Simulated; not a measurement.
Debugging a charge-density difference against the sublattices of W₂C, space group P-3m1 (Python API).

Notebook, run cell by cell (the value of a cell's last expression is shown):

**Cell 1**
```python
import dft as az
import numpy as np
```

**Cell 2**
```python
config = {
    "filling": "Fermi-Dirac",
    "xc": "PBEsol",
    "ecut": 460,
    "kgrid": (11, 11, 6),
}
```

**Cell 3**
```python
VECTORS = np.array([
    [3.070046, 0.0, 0.0],
    [-1.535023, 2.658738, 0.0],
    [0.0, 0.0, 4.678428],
])
SITES = [
    ("W", (1 / 3, 2 / 3, 0.746331)),
    ("W", (2 / 3, 1 / 3, 0.253669)),
    ("C", (0.0, 0.0, 0.0)),
]
```

**Cell 4**
```python
def build(cell):
    crystal = az.Crystal(lattice=az.Lattice.of(cell))
    for symbol, position in SITES:
        crystal = crystal.atom(symbol, position)
    return crystal
```

**Cell 5**
```python
# same cell, cutoff and mesh for the crystal and its parts
def solve(crystal):
    return (
        crystal
        .occupations(config["filling"], width=100 * az.meV)  # smearing steadies the SCF of a metal
        .functional(config["xc"])
        .basis(config["ecut"], grid_basis="typed")  # plane waves up to this kinetic energy
        .kpoints(*config["kgrid"])
        .density()
        .run(threads=1)
    )
```

**Cell 6**
```python
whole = solve(build(VECTORS))
difference = whole.density().channels[0].density_e_per_ang3.copy()
binding = whole.report["free_energy_ev"]
for element in ["W", "C"]:
    part = az.Crystal(lattice=az.Lattice.of(VECTORS))
    for symbol, position in SITES:
        if symbol == element:
            part = part.atom(symbol, position)
    alone = solve(part)
    difference -= alone.density().channels[0].density_e_per_ang3
    binding -= alone.report["free_energy_ev"]
    print(f"{element} sublattice: {alone.report['n_electrons']:g} electrons, {alone.report['n_iterations']} iterations")
```
Output:
```text
Traceback (most recent call last):
  File "<cell 6>", line 1, in <module>
    whole = solve(build(VECTORS))
  File "<cell 5>", line 5, in solve
    .occupations(config["filling"], width=100 * az.meV)  # smearing steadies the SCF of a metal
     ^^^^^^^^^^^
AttributeError: 'Crystal' object has no attribute 'occupations'
```

Find the fault and give the corrected session.

The fault: settings are called on the crystal, without .calculation(). The change:

```diff
--- before
+++ after
@@
     return (
-        crystal
+        crystal.calculation()
         .occupations(config["filling"], width=100 * az.meV)  # smearing steadies the SCF of a metal
```

Notebook, run cell by cell (the value of a cell's last expression is shown):

(earlier cells as before)

```python
# same cell, cutoff and mesh for the crystal and its parts
def solve(crystal):
    return (
        crystal.calculation()
        .occupations(config["filling"], width=100 * az.meV)  # smearing steadies the SCF of a metal
        .functional(config["xc"])
        .basis(config["ecut"], grid_basis="typed")  # plane waves up to this kinetic energy
        .kpoints(*config["kgrid"])
        .density()
        .run(threads=1)
    )
```

```python
whole = solve(build(VECTORS))
difference = whole.density().channels[0].density_e_per_ang3.copy()
binding = whole.report["free_energy_ev"]
for element in ["W", "C"]:
    part = az.Crystal(lattice=az.Lattice.of(VECTORS))
    for symbol, position in SITES:
        if symbol == element:
            part = part.atom(symbol, position)
    alone = solve(part)
    difference -= alone.density().channels[0].density_e_per_ang3
    binding -= alone.report["free_energy_ev"]
    print(f"{element} sublattice: {alone.report['n_electrons']:g} electrons, {alone.report['n_iterations']} iterations")
```

    W sublattice: 28 electrons, 7 iterations
    C sublattice: 4 electrons, 6 iterations

```python
voxel = abs(np.linalg.det(VECTORS)) / difference.size
print(f"energy of the crystal less its unpolarised sublattices: {binding / len(SITES):.4f} eV/atom")
print(f"net charge of the difference {difference.sum() * voxel:.5f} e, charge rearranged {0.5 * np.abs(difference).sum() * voxel:.3f} e")
print(f"extremes {difference.min():.4f} and {difference.max():.4f} e/A^3")
for (symbol, position) in SITES:
    index = tuple(int(round(p * n)) % n for p, n in zip(position, difference.shape))
    print(f"  change of the pseudo-density at the grid point nearest {symbol}: {difference[index]:+.4f} e/A^3")
profile = difference.mean(axis=(0, 1))
print("planar mean along the third vector:", np.round(profile[:: max(len(profile) // 12, 1)], 4))
```

    energy of the crystal less its unpolarised sublattices: -3.2136 eV/atom
    net charge of the difference 0.00000 e, charge rearranged 0.523 e
    extremes -0.0904 and 0.2825 e/A^3
      change of the pseudo-density at the grid point nearest W: -0.0342 e/A^3
      change of the pseudo-density at the grid point nearest W: -0.0342 e/A^3
      change of the pseudo-density at the grid point nearest C: +0.2825 e/A^3
    planar mean along the third vector: [ 0.      0.0117  0.0058 -0.0072 -0.0081 -0.0043  0.0038 -0.0043 -0.0081
     -0.0072  0.0058  0.0117]

Notes:
- For a metal this k-point mesh is coarse: on a finer one energies can move by several to tens of meV an atom and pressures by half a GPa or more, differences at one mesh by less.
- Spin-orbit coupling, which matters for elements this heavy, is left out.
- Densities and potentials on the grid are those of the valence electrons, and inside the cores they hang on the potentials used.
- This cell is a computed structure, which may not be the phase found in nature.
- Charge moved counts every rearrangement, bonding and polarisation too, and is no transfer between atoms; the bare sublattices are artificial references. Values near the nuclei depend on the potentials.
- It ran for 10 s on 1 thread of Arm Neoverse V1 (shared host), peak memory 0.42 GiB.
